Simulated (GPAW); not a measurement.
# Al (Im-3m) in GPAW: a series of runs

One crystal, Al, is run at these levels: PBE; tasks: relaxation of cell and atoms.

Everything below comes from runs of GPAW 26.7.0. Logs are shortened: lines on timing, memory, paths and dates and some standing lists are left out, and cuts for length are marked. The log counts tension as positive stress, the text compression.

**1. Starting point**

It takes space group Im-3m (No. 229, cubic). Conventional cell: a = 3.182 Å, b = 3.182 Å, c = 3.182 Å, α = 90.00°, β = 90.00°, γ = 90.00°. Around Al (site symmetry m-3m) lie 8 Al at 2.76 Å.

This isn't the form of Al at room conditions, which is fcc.

**2. Relaxation of cell and atoms, PBE, target pressure 5 GPa, at which the enthalpy is minimised**

Contents of run.py:

```python
from ase.filters import FrechetCellFilter
from ase.io import read, write
from ase.optimize import BFGS
from ase.units import GPa
from gpaw import GPAW, PW

atoms = read('Al.xyz')

calc = GPAW(mode=PW(600),
            xc='PBE',
            kpts={'size': (12, 12, 12), 'gamma': True},
            occupations={'name': 'fermi-dirac', 'width': 0.05},
            nbands=7,
            convergence={'density': 1e-05, 'forces': 0.0001},
            maxiter=150,
            txt='gpaw.txt')
atoms.calc = calc
opt = BFGS(FrechetCellFilter(atoms, scalar_pressure=5 * GPa), trajectory='relax.traj', logfile='-')
done = opt.run(fmax=0.02, steps=60)
calc.write('gs.gpw')
write('result.traj', atoms)
print('Converged:', done)
print('Cell:', atoms.cell.cellpar().round(4))
print('Volume:', round(atoms.get_volume(), 4))
print(atoms.get_scaled_positions().round(5))
```

Contents of Al.xyz:

```xyz
1
Lattice="-1.5912186900 1.5912186900 1.5912186900 1.5912186900 -1.5912186900 1.5912186900 1.5912186900 1.5912186900 -1.5912186900" Properties=species:S:1:pos:R:3 pbc="T T T"
Al     0.0000000000      0.0000000000      0.0000000000
```

Potentials or basis: GPAW PAW data sets (gpaw-data 1.2.1), pw.

Launch:

```
OMP_NUM_THREADS=1 python run.py
```

gpaw.txt:

```text
__  _  _
 | _ |_)|_||  |
 |__||  | ||/\| - 26.7.0

Input parameters:
  mode=PW(ecut=600.0),
  convergence={'density': 1e-05, 'forces': 0.0001},
  kpts=MonkhorstPack(size=(12, 12, 12), gamma=True),
  maxiter=150,
  nbands=7,
  occupations=Occupations(name='fermi-dirac', width=0.05),
  xc=XC(name='PBE')

Diagonalizing LCAO Hamiltonian
Converting LCAO to pw mode

       Al

Atoms  # Å, Bohr magnetons
|   | symbol |        x |        y |        z |    initial magnetic moments |
|---|--------|----------|----------|----------|-----------------------------|
| 0 |     Al | 0.000000 | 0.000000 | 0.000000 | ( 0.0000,  0.0000,  0.0000) |

Unit cell  # Å
| periodic |         x |         y |         z |  lengths |     angles |
|----------|-----------|-----------|-----------|----------|------------|
|      yes | -1.591219 |  1.591219 |  1.591219 | 2.756072 | 109.471221 |
|      yes |  1.591219 | -1.591219 |  1.591219 | 2.756072 | 109.471221 |
|      yes |  1.591219 |  1.591219 | -1.591219 | 2.756072 | 109.471221 |
[... 162 lines left out ...]
SCF iterations
|iter     | |      energy | eigst |  dens |force |
|---------|-|-------------|-------|-------|------|
|iter:   1| |   -3.627940 | -0.21 |       |      |
|iter:   2| |   -3.627995 | -3.37 | -0.99 |      |
|iter:   3| |   -3.626165 | -3.30 | -1.01 |      |
|iter:   4| |   -3.626574 | -3.92 | -1.58 |      |
|iter:   5| |   -3.626595c| -5.88 | -2.83 |      |
|iter:   6| |   -3.626599c| -6.34 | -3.22 |      |
|iter:   7| |   -3.626599c| -8.46c| -4.82 |      |
|iter:   8| |   -3.626599c| -9.17c| -5.30c|      |
|iter:   9| |   -3.626599c| -9.82c| -6.69c|-24.81c|

Converged in 9 steps
Energy contributions relative to reference atoms: (reference = -6603.423265)

Energy contributions:
  Kinetic:           5.089062
  Coulomb:          -2.857548
  Zero:             -0.007552
  External:          0.000000
  Xc:               -5.848500
  Entropy:          -0.004120
  Spinorbit:         0.000000
  ----------------------------
  Free energy:      -3.628659
  Extrapolated:     -3.626599
[... 18 lines left out ...]
Stress tensor  # eV/Ang^3
|         x |         y |         z |
|-----------|-----------|-----------|
| -0.024899 | -0.000000 |  0.000000 |
| -0.000000 | -0.024899 |  0.000000 |
|  0.000000 |  0.000000 | -0.024899 |

Forces  # eV/Ang
|       x |       y |        z |
|---------|---------|----------|
| 0.00000 | 0.00000 | -0.00000 |  # Al   0

Interpolating wave functions to new cell

       Al

Atoms  # Å, Bohr magnetons
|   | symbol |        x |        y |         z |    initial magnetic moments |
|---|--------|----------|----------|-----------|-----------------------------|
| 0 |     Al | 0.000000 | 0.000000 | -0.000000 | ( 0.0000,  0.0000,  0.0000) |

Unit cell  # Å
| periodic |         x |         y |         z |  lengths |     angles |
|----------|-----------|-----------|-----------|----------|------------|
|      yes | -1.588909 |  1.588909 |  1.588909 | 2.752071 | 109.471221 |
|      yes |  1.588909 | -1.588909 |  1.588909 | 2.752071 | 109.471221 |
|      yes |  1.588909 |  1.588909 | -1.588909 | 2.752071 | 109.471221 |
[... 162 lines left out ...]
SCF iterations
|iter     | |      energy | eigst |  dens |force |
|---------|-|-------------|-------|-------|------|
|iter:   1| |   -3.624771 | -3.18 |       |      |
|iter:   2| |   -3.624770 | -7.65c| -2.75 |      |
|iter:   3| |   -3.624760c| -6.37 | -2.78 |      |
|iter:   4| |   -3.624759c| -7.05 | -3.33 |      |
|iter:   5| |   -3.624759c| -8.00c| -4.38 |      |
|iter:   6| |   -3.624759c| -8.26c| -4.75 |      |
|iter:   7| |   -3.624759c| -9.43c| -6.21c|      |
|iter:   8| |   -3.624759c|-10.88c| -6.96c|-25.30c|

Converged in 8 steps
Energy contributions relative to reference atoms: (reference = -6603.423265)

Energy contributions:
  Kinetic:           5.234480
  Coulomb:          -2.963349
  Zero:             -0.007692
  External:          0.000000
  Xc:               -5.886127
  Entropy:          -0.004142
  Spinorbit:         0.000000
  ----------------------------
  Free energy:      -3.626830
  Extrapolated:     -3.624759
[... 18 lines left out ...]
Stress tensor  # eV/Ang^3
|         x |         y |         z |
|-----------|-----------|-----------|
| -0.027231 | -0.000000 |  0.000000 |
| -0.000000 | -0.027231 | -0.000000 |
|  0.000000 | -0.000000 | -0.027231 |

Forces  # eV/Ang
|        x |        y |        z |
|----------|----------|----------|
| -0.00000 | -0.00000 | -0.00000 |  # Al   0

Interpolating wave functions to new cell

       Al

Atoms  # Å, Bohr magnetons
|   | symbol |         x |        y |         z |    initial magnetic moments |
|---|--------|-----------|----------|-----------|-----------------------------|
| 0 |     Al | -0.000000 | 0.000000 | -0.000000 | ( 0.0000,  0.0000,  0.0000) |

Unit cell  # Å
| periodic |         x |         y |         z |  lengths |     angles |
|----------|-----------|-----------|-----------|----------|------------|
|      yes | -1.585026 |  1.585026 |  1.585026 | 2.745345 | 109.471221 |
|      yes |  1.585026 | -1.585026 |  1.585026 | 2.745345 | 109.471221 |
|      yes |  1.585026 |  1.585026 | -1.585026 | 2.745345 | 109.471221 |
[... 162 lines left out ...]
SCF iterations
|iter     | |      energy | eigst |  dens |force |
|---------|-|-------------|-------|-------|------|
|iter:   1| |   -3.621340 | -3.44 |       |      |
|iter:   2| |   -3.621336 | -7.23 | -2.53 |      |
|iter:   3| |   -3.621308c| -5.93 | -2.55 |      |
|iter:   4| |   -3.621307c| -6.60 | -3.10 |      |
|iter:   5| |   -3.621307c| -7.56c| -4.15 |      |
|iter:   6| |   -3.621307c| -7.82c| -4.53 |      |
|iter:   7| |   -3.621307c| -9.00c| -5.98c|      |
|iter:   8| |   -3.621307c|-10.45c| -6.73c|-25.06c|

Converged in 8 steps
Energy contributions relative to reference atoms: (reference = -6603.423265)

Energy contributions:
  Kinetic:           5.481675
  Coulomb:          -3.143151
  Zero:             -0.007922
  External:          0.000000
  Xc:               -5.949820
  Entropy:          -0.004178
  Spinorbit:         0.000000
  ----------------------------
  Free energy:      -3.623396
  Extrapolated:     -3.621307
[... 18 lines left out ...]
Stress tensor  # eV/Ang^3
|         x |         y |         z |
|-----------|-----------|-----------|
| -0.031245 | -0.000000 |  0.000000 |
| -0.000000 | -0.031245 |  0.000000 |
|  0.000000 |  0.000000 | -0.031245 |

Forces  # eV/Ang
|        x |       y |       z |
|----------|---------|---------|
| -0.00000 | 0.00000 | 0.00000 |  # Al   0

# Writing to gs.gpw (mode='')
```

stdout:

```text
Step          Energy          fmax
BFGS:    0       -3.125727        0.101672
BFGS:    1       -3.126085        0.063802
BFGS:    2       -3.126313        0.000592
Converged: True
Cell: [  2.7453   2.7453   2.7453 109.4712 109.4712 109.4712]
Volume: 15.9283
[[0. 0. 0.]]
```

Run time: 15 s. Hardware: 1 thread of Arm Neoverse V1, shared host; peak memory 0.15 GiB.

What came out:

```
Free energy                                            : -3.6234 eV
Relaxed volume                                         : 15.93 Å³/atom
Relaxed cell                                           : a = 2.745 Å, b = 2.745 Å, c = 2.745 Å, α = 109.47°, β = 109.47°, γ = 109.47°
Space group after relaxing (to 0.05 Å)                 : Im-3m (No. 229)
Energy change on relaxing (the enthalpy is what falls) : +5.3 meV/atom
Ionic steps                                            : 3
Pressure after relaxing                                : 5.0 GPa
Band gap on the k mesh                                 : none (metal or under the smearing width)
```

The path:
```tsv
step	energy change (eV)	largest force (eV/Å)	pressure (GPa)	volume (Å³)
1	0.0000	0.0000	3.99	16.12
2	0.0018	0.0000	4.36	16.05
3	0.0053	0.0000	5.01	15.93
```

Final structure:
```xyz
1
Lattice="-1.5850 1.5850 1.5850 1.5850 -1.5850 1.5850 1.5850 1.5850 -1.5850" Properties=species:S:1:pos:R:3 pbc="T T T"
Al    0.0000    0.0000    0.0000
```

Caveat: the real-space grid changes only in steps as the cell moves.

**3. Relaxation of cell and atoms, PBE, target pressure 10 GPa, at which the enthalpy is minimised**

Edit run.py of step 2 so:

```diff
@@ -17,3 +17,3 @@
 atoms.calc = calc
-opt = BFGS(FrechetCellFilter(atoms, scalar_pressure=5 * GPa), trajectory='relax.traj', logfile='-')
+opt = BFGS(FrechetCellFilter(atoms, scalar_pressure=10 * GPa), trajectory='relax.traj', logfile='-')
 done = opt.run(fmax=0.02, steps=60)
```

Al.xyz is that of step 2.

Potentials or basis: GPAW PAW data sets (gpaw-data 1.2.1), pw.

Launch:

```
OMP_NUM_THREADS=1 python run.py
```

Run time: 21 s. Hardware: 1 thread of Arm Neoverse V1, shared host; peak memory 0.16 GiB.

Results (log left out):

* Free energy: -3.5871 eV
* Relaxed volume: 15.14 Å³/atom
* Relaxed cell: a = 2.699 Å, b = 2.699 Å, c = 2.699 Å, α = 109.47°, β = 109.47°, γ = 109.47°
* Space group after relaxing (to 0.05 Å): Im-3m (No. 229)
* Energy change on relaxing (the enthalpy is what falls): +41.6 meV/atom
* Ionic steps: 4
* Pressure after relaxing: 10.0 GPa
* Band gap on the k mesh: none (metal or under the smearing width)

The path:
```csv
step,energy change (eV),largest force (eV/Å),pressure (GPa),volume (Å³)
1,0.0000,0.0000,3.99,16.12
2,0.0132,0.0000,6.30,15.70
3,0.0438,0.0000,10.25,15.11
4,0.0416,0.0000,9.99,15.14
```

Final structure:
```
Al
1.0
    -1.55848    1.55848    1.55848
     1.55848   -1.55848    1.55848
     1.55848    1.55848   -1.55848
Al
1
Direct
  0.00000 0.00000 0.00000
```

Levels at points of the mesh, in eV from the Fermi level:
```csv
k point,band 1,band 2,band 3,band 4
"(0.00, 0.00, 0.00)",-11.75,13.82,13.82,13.82
"(0.50, 0.50, 0.00)",-4.65,-3.96,8.47,8.86
"(0.50, 0.50, 0.50)",2.03,2.03,2.03,2.84
```

Caveat: the real-space grid changes only in steps as the cell moves.

**4. Relaxation of cell and atoms, PBE, target pressure 20 GPa, at which the enthalpy is minimised**

Edit run.py of step 3 so:

```diff
@@ -17,3 +17,3 @@
 atoms.calc = calc
-opt = BFGS(FrechetCellFilter(atoms, scalar_pressure=10 * GPa), trajectory='relax.traj', logfile='-')
+opt = BFGS(FrechetCellFilter(atoms, scalar_pressure=20 * GPa), trajectory='relax.traj', logfile='-')
 done = opt.run(fmax=0.02, steps=60)
```

Al.xyz is that of step 3.

Launch:

```
OMP_NUM_THREADS=1 python run.py
```

It took 22 s on 1 thread of Arm Neoverse V1, shared host; peak memory 0.15 GiB.

It converged, with:

* Free energy: -3.4841 eV
* Relaxed volume: 14.02 Å³/atom
* Relaxed cell: a = 2.631 Å, b = 2.631 Å, c = 2.631 Å, α = 109.47°, β = 109.47°, γ = 109.47°
* Space group after relaxing (to 0.05 Å): Im-3m (No. 229)
* Energy change on relaxing (the enthalpy is what falls): +144.4 meV/atom
* Ionic steps: 4
* Pressure after relaxing: 19.9 GPa
* Band gap on the k mesh: none (metal or under the smearing width)

Step by step:
```tsv
step	energy change (eV)	largest force (eV/Å)	pressure (GPa)	volume (Å³)
1	0.0000	0.0000	3.99	16.12
2	0.0481	0.0000	10.73	15.04
3	0.1635	0.0000	21.50	13.87
4	0.1444	0.0000	19.91	14.02
```

Final structure:
```cif
data_structure
_symmetry_space_group_name_H-M 'P 1'
_symmetry_Int_Tables_number 1
_cell_length_a 2.6307
_cell_length_b 2.6307
_cell_length_c 2.6307
_cell_angle_alpha 109.471
_cell_angle_beta 109.471
_cell_angle_gamma 109.471
_cell_volume 14.02
loop_
_atom_site_label
_atom_site_type_symbol
_atom_site_fract_x
_atom_site_fract_y
_atom_site_fract_z
_atom_site_occupancy
Al1 Al 0.00000 0.00000 0.00000 1
```

Levels at points of the mesh, in eV from the Fermi level:
| k point | band 1 | band 2 | band 3 | band 4 |
| --- | --- | --- | --- | --- |
| (0.00, 0.00, 0.00) | -12.32 | 14.34 | 14.34 | 14.34 |
| (0.50, 0.50, 0.00) | -4.95 | -4.06 | 8.67 | 9.54 |
| (0.50, 0.50, 0.50) | 2.20 | 2.20 | 2.20 | 2.71 |

Caveat: the real-space grid changes only in steps as the cell moves.

**5. Relaxation of cell and atoms, PBE, target pressure 30 GPa, at which the enthalpy is minimised**

Edit run.py of step 4 so:

```diff
@@ -17,3 +17,3 @@
 atoms.calc = calc
-opt = BFGS(FrechetCellFilter(atoms, scalar_pressure=20 * GPa), trajectory='relax.traj', logfile='-')
+opt = BFGS(FrechetCellFilter(atoms, scalar_pressure=30 * GPa), trajectory='relax.traj', logfile='-')
 done = opt.run(fmax=0.02, steps=60)
```

Al.xyz is that of step 4.

Potentials or basis: GPAW PAW data sets (gpaw-data 1.2.1), pw.

Launch:

```
OMP_NUM_THREADS=1 python run.py
```

gpaw.txt:

```text
__  _  _
 | _ |_)|_||  |
 |__||  | ||/\| - 26.7.0

Input parameters:
  mode=PW(ecut=600.0),
  convergence={'density': 1e-05, 'forces': 0.0001},
  kpts=MonkhorstPack(size=(12, 12, 12), gamma=True),
  maxiter=150,
  nbands=7,
  occupations=Occupations(name='fermi-dirac', width=0.05),
  xc=XC(name='PBE')

Diagonalizing LCAO Hamiltonian
Converting LCAO to pw mode

       Al

Atoms  # Å, Bohr magnetons
|   | symbol |        x |        y |        z |    initial magnetic moments |
|---|--------|----------|----------|----------|-----------------------------|
| 0 |     Al | 0.000000 | 0.000000 | 0.000000 | ( 0.0000,  0.0000,  0.0000) |

Unit cell  # Å
| periodic |         x |         y |         z |  lengths |     angles |
|----------|-----------|-----------|-----------|----------|------------|
|      yes | -1.591219 |  1.591219 |  1.591219 | 2.756072 | 109.471221 |
|      yes |  1.591219 | -1.591219 |  1.591219 | 2.756072 | 109.471221 |
|      yes |  1.591219 |  1.591219 | -1.591219 | 2.756072 | 109.471221 |
[... 207 lines left out ...]
Stress tensor  # eV/Ang^3
|         x |         y |         z |
|-----------|-----------|-----------|
| -0.024899 | -0.000000 |  0.000000 |
| -0.000000 | -0.024899 |  0.000000 |
|  0.000000 |  0.000000 | -0.024899 |

Forces  # eV/Ang
|       x |       y |        z |
|---------|---------|----------|
| 0.00000 | 0.00000 | -0.00000 |  # Al   0

[... 226 lines left out ...]
|  0.000000 |  0.000000 | -0.100073 |

Forces  # eV/Ang
|        x |       y |       z |
|----------|---------|---------|
| -0.00000 | 0.00000 | 0.00000 |  # Al   0

Interpolating wave functions to new cell

       Al

Atoms  # Å, Bohr magnetons
|   | symbol |         x |         y |         z |    initial magnetic moments |
|---|--------|-----------|-----------|-----------|-----------------------------|
| 0 |     Al | -0.000000 | -0.000000 | -0.000000 | ( 0.0000,  0.0000,  0.0000) |

Unit cell  # Å
| periodic |         x |         y |         z |  lengths |     angles |
|----------|-----------|-----------|-----------|----------|------------|
|      yes | -1.480860 |  1.480860 |  1.480860 | 2.564925 | 109.471221 |
|      yes |  1.480860 | -1.480860 |  1.480860 | 2.564925 | 109.471221 |
|      yes |  1.480860 |  1.480860 | -1.480860 | 2.564925 | 109.471221 |
[... 206 lines left out ...]
Stress tensor  # eV/Ang^3
|         x |         y |         z |
|-----------|-----------|-----------|
| -0.203380 |  0.000000 | -0.000000 |
|  0.000000 | -0.203380 |  0.000000 |
| -0.000000 |  0.000000 | -0.203380 |

Forces  # eV/Ang
|        x |       y |       z |
|----------|---------|---------|
| -0.00000 | 0.00000 | 0.00000 |  # Al   0

Interpolating wave functions to new cell

       Al

Atoms  # Å, Bohr magnetons
|   | symbol |         x |         y |        z |    initial magnetic moments |
|---|--------|-----------|-----------|----------|-----------------------------|
| 0 |     Al | -0.000000 | -0.000000 | 0.000000 | ( 0.0000,  0.0000,  0.0000) |

Unit cell  # Å
| periodic |         x |         y |         z |  lengths |     angles |
|----------|-----------|-----------|-----------|----------|------------|
|      yes | -1.488185 |  1.488185 |  1.488185 | 2.577613 | 109.471221 |
|      yes |  1.488185 | -1.488185 |  1.488185 | 2.577613 | 109.471221 |
|      yes |  1.488185 |  1.488185 | -1.488185 | 2.577613 | 109.471221 |
[... 206 lines left out ...]
Stress tensor  # eV/Ang^3
|         x |         y |         z |
|-----------|-----------|-----------|
| -0.186469 | -0.000000 | -0.000000 |
| -0.000000 | -0.186469 |  0.000000 |
| -0.000000 |  0.000000 | -0.186469 |

Forces  # eV/Ang
|       x |       y |       z |
|---------|---------|---------|
| 0.00000 | 0.00000 | 0.00000 |  # Al   0

# Writing to gs.gpw (mode='')
```

Run time: 22 s. Hardware: 1 thread of Arm Neoverse V1, shared host; peak memory 0.15 GiB.

What came out:

| Quantity | Value |
| --- | --- |
| Free energy | -3.3559 eV |
| Relaxed volume | 13.18 Å³/atom |
| Relaxed cell | a = 2.578 Å, b = 2.578 Å, c = 2.578 Å, α = 109.47°, β = 109.47°, γ = 109.47° |
| Space group after relaxing (to 0.05 Å) | Im-3m (No. 229) |
| Energy change on relaxing (the enthalpy is what falls) | +272.6 meV/atom |
| Ionic steps | 4 |
| Pressure after relaxing | 29.9 GPa |
| Band gap on the k mesh | none (metal or under the smearing width) |

The path:
```csv
step,energy change (eV),largest force (eV/Å),pressure (GPa),volume (Å³)
1,0.0000,0.0000,3.99,16.12
2,0.1006,0.0000,16.03,14.41
3,0.3103,0.0000,32.59,12.99
4,0.2726,0.0000,29.88,13.18
```

Final structure:
```
Al
1.0
    -1.48819    1.48819    1.48819
     1.48819   -1.48819    1.48819
     1.48819    1.48819   -1.48819
Al
1
Cartesian
  0.0000 0.0000 0.0000
```

Levels at points of the mesh, in eV from the Fermi level:
| k point | band 1 | band 2 | band 3 | band 4 |
| --- | --- | --- | --- | --- |
| (0.00, 0.00, 0.00) | -12.80 | 14.74 | 14.74 | 14.74 |
| (0.50, 0.50, 0.00) | -5.21 | -4.15 | 8.81 | 10.10 |
| (0.50, 0.50, 0.50) | 2.33 | 2.33 | 2.33 | 2.57 |

Caveat: the real-space grid changes only in steps as the cell moves; the volume moved by over 15 % at a fixed basis, so the end points are rough.

**6. Overview**

| cell | target pressure | gap on the mesh (eV) | pressure (GPa) |
| --- | --- | --- | --- |
| relaxed to 5 GPa | 5 GPa | none | 5.0 |
| relaxed to 10 GPa | 10 GPa | none | 10.0 |
| relaxed to 20 GPa | 20 GPa | none | 19.9 |
| relaxed to 30 GPa | 30 GPa | none | 29.9 |

Alike in all rows: task relaxation of cell and atoms; level PBE; potentials or basis GPAW PAW data sets (gpaw-data 1.2.1), pw; no spin polarisation; k mesh 12 × 12 × 12; cutoff (eV) 600; smearing fermi-dirac 0.05 eV.

Caveats: the real-space grid changes only in steps as the cell moves; the volume moved by over 15 % at a fixed basis, so the end points are rough (some runs).

Absolute energies hang on the potentials; compare differences alone.
